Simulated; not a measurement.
Input file:

```yaml
crystal:
  lattice:
    - [3.4319305622, 0.0, 0.0]
    - [0.0, 3.4319305622, 0.0]
    - [0.0, 0.0, 3.4319305622]
  atoms:
    - { symbol: Zr, position: [0.5, 0.5, 0.5] }
    - { symbol: Pt, position: [0.0, 0.0, 0.0] }
basis:
  ecutwfc: 420
kpoints:
  mp_grid: { grid: [12, 12, 12] }
hamiltonian:
  xc: pbe
scf:
  occupations: { method: gaussian, width: 0.1 }
output:
  forces: true
  stress: true
  eigenvalues: true
```

Command:
```bash
dft run input.yaml --threads 1 --pin off --max-ram 1331MiB --backend cpu --events-out ev --progress --plain --runs-dir out
```

Method: DFT PBE, scalar-relativistic, plane waves, PAW.

Abridged output:

```
Pseudopotentials: kind: paw
Pseudopotential: Zr, paw, valence charge 12, recommended cutoff 420 eV (normal)
Pseudopotential: Pt, paw, valence charge 18, recommended cutoff 420 eV (normal)
Functional definition: PBE
Crystal: 2 atoms, lattice volume = 40.422 Å³
Basis set: ecut = 420 eV, 751 PW (Γ), exchange–correlation on 48×48×48 points (8 copies of the dense FFT grid, shifted against one another)
Bands: 19, of which v1, the nominal top of the filled ones, is band 15 counted from 1 (14 counted from 0)
Symmetry: 48 space group operations
Space group: Pm-3m (ITA 221), of the structure as read, at distance tolerance 3.4e-5 Å
k-points: 84 of 1728
Initial density: superposition of atomic densities (neutral atoms: chi_scale 0, normalization atom), corrected by the library's trained network
Initial wavefunctions: pseudopotential atomic-orbital guess
Functional: x = pbe(κ = 0.804, μ = 0.21951497), c = pbe(β = 0.06672455)
SCF iter   1: F=—  HF=-16708.611748 eV  |F-HF|=—  |Δ(HF+E_count)|=         —  Δρ=2.50e-3  dr2=2.60e-3  ethr=1.77e-3  ⟨swp⟩=4.3  Hψ=6313  notcnv=0
SCF iter   2: F=—  HF=-16708.612188 eV  |F-HF|=—  |Δ(HF+E_count)|=   4.40e-4  Δρ=1.53e-3  dr2=9.95e-4  ethr=8.66e-6  ⟨swp⟩=2.1  Hψ=2785  notcnv=0
SCF iter   3: F=—  HF=-16708.611966 eV  |F-HF|=—  |Δ(HF+E_count)|=   2.21e-4  Δρ=2.61e-4  dr2=2.28e-5  ethr=3.32e-6  ⟨swp⟩=2.0  Hψ=2278  notcnv=0
SCF iter   4: F=—  HF=-16708.611953 eV  |F-HF|=—  |Δ(HF+E_count)|=   1.36e-5  Δρ=7.98e-5  dr2=1.37e-6  ethr=7.61e-8  ⟨swp⟩=2.5  Hψ=2394  notcnv=0
SCF iter   5: F=-16708.611953 eV  HF=-16708.611953 eV  |F-HF|=9.77e-9  |Δ(HF+E_count)|=   6.74e-7  Δρ=1.06e-5  dr2=2.98e-8  ethr=4.56e-9  ⟨swp⟩=1.8  Hψ=2029  notcnv=0
SCF iter   6: F=-16708.611953 eV  HF=-16708.611953 eV  |F-HF|=1.32e-9  |Δ(HF+E_count)|=   1.21e-8  Δρ=1.76e-6  dr2=2.18e-9  ethr=9.94e-11  ⟨swp⟩=2.5  Hψ=5297  notcnv=0
SCF 1 converged in 6 iterations: F = -16708.611953 eV  dr2 = 2.18e-9
SCF converged after 6 iterations
Free energy (F): -16708.611953 eV
Harris-Foulkes:  -16708.611953 eV  (|F-HF|=1.32e-9)
Internal energy: -16708.598764 eV  (E = F + TS)
E sigma→0 (E₀):  -16708.605359 eV
Entropy (-TS):   -0.013190 eV (-6.595 meV/atom)
Fermi energy:    16.874179 eV
--- Per-component energies (eV) ---
  E_band       = -317.316191
  E_kinetic    = 966.945594
  E_local      = -2520.715572  (includes V_loc(G=0)·N_el)
  E_nonlocal   = 277.782898
  E_hartree    = 910.498496
  E_xc         = -422.977494
  E_vxc        = -493.015059  (∫ρ·V_xc dr)
  E_paw        = -12407.648548  (= ΣΔE_a)
  E_vpaw       = -369.312556  (= ΣTr[D̂ρ^β])
  E_aug_tail   = 0.000228  (compensation charges beyond the density's cutoff)
  E_ewald      = -3512.484365
  E_smearing   = -0.013190  (= −TS)
--- Forces (eV/Å), atoms counted from 1 ---
  atom   1  Zr     0.00000000     0.00000000     0.00000000
  atom   2  Pt     0.00000000     0.00000000     0.00000000
--- Stress (GPa, compression-positive) ---
       -9.777462       0.000000       0.000000
        0.000000      -9.777462       0.000000
        0.000000       0.000000      -9.777462
  P = ⅓ Tr σ = -9.7775 GPa (-97.775 kbar)
--- Band table (eV; the first three rows and the last of 84) ---
  k-point 0: bands = ["-81.6088", "-35.8070", "-35.8070", "-35.8070", "-32.7648", "-10.6170", "-10.6170", "-10.6170", "9.1816", "11.9192", "11.9192", "13.9907", "13.9907", "13.9907", "17.6335", "17.6335", "20.3306", "20.3306", "20.3306"]
  k-point 1: bands = ["-81.6088", "-35.8086", "-35.8069", "-35.8069", "-32.7631", "-10.6366", "-10.6159", "-10.6159", "9.3047", "11.9683", "11.9987", "13.9762", "13.9762", "14.0155", "17.5293", "17.6682", "19.9462", "19.9462", "20.2720"]
  k-point 2: bands = ["-81.6088", "-35.8129", "-35.8066", "-35.8066", "-32.7583", "-10.6900", "-10.6130", "-10.6130", "9.6634", "12.1105", "12.2192", "13.9390", "13.9390", "14.0851", "17.2395", "17.7151", "19.2045", "19.2045", "20.1115"]
  k-point 83: bands = ["-81.6078", "-35.8231", "-35.8231", "-35.8231", "-32.7058", "-10.8351", "-10.8351", "-10.8351", "13.0312", "13.0312", "13.0312", "14.7340", "14.7340", "14.7340", "15.2237", "15.2237", "18.6555", "20.8116", "20.8116"]
```

The run converged.

Spin–orbit coupling is left out, which can shift energies with elements as heavy as these.

Time and hardware: the PBE single point behind this (2 atoms in its input) took 7.2 s of wall time on one thread (processor not recorded). The program was a development build.
